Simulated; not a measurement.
## CaTiS2: convergence with xc grid

Input of the first run (xc grid 1); the others differ in this setting and in those tied to it:

Contents of input.yaml:

```yaml
crystal:
  lattice:
    - [3.6451379062, 0.0, 0.0]
    - [-1.8225689531, 3.1567820271, 0.0]
    - [0.0, 0.0, 6.541502]
  atoms:
    - { symbol: Ti, position: [-0.006882, 0.001306, 0.001486] }
    - { symbol: Ca, position: [-0.000299, 0.00087, 0.504534] }
    - { symbol: S, position: [0.678716, 0.33838, 0.224379] }
    - { symbol: S, position: [0.342863, 0.669541, 0.783609] }
hamiltonian:
  xc: pbe
  pseudopotentials: { kind: paw }
kpoints:
  mp_grid: { grid: [6, 6, 3] }
scf:
  occupations: { method: cold, width: 0.05 }
output:
  forces: true
  stress: true
  eigenvalues: true
basis:
  xc_grid: 1
```

Potentials or basis: built-in PAW.

Run with:

```sh
$ dft run input.yaml --threads 2 --pin off --max-ram 5632MiB --backend cpu --events-out ev --progress --plain --runs-dir out
```

The cell isn't the ideal one: atoms moved at random, drawn with an rms of 0.05 Å.

The cell comes from a database or a generator and needn't be the stable form of this composition.

Hardware: 2 threads of Arm Neoverse V1 (shared host).

```tsv
xc grid	energy less the tightest run, at zero smearing (meV/atom)	SCF cycles	CPU time (s)	peak memory (GiB)
1	-0.01	7	9.2	0.4
2	0.00	7	9.3	0.4
3	0.00	7	9.6	0.42
4	0.00	7	10	0.46
5	0.00	7	11	0.53
```

Against the tightest run, the energy stays within 1 meV/atom from 1 on. The tightest run that finished is the yardstick and may itself not be fully converged.
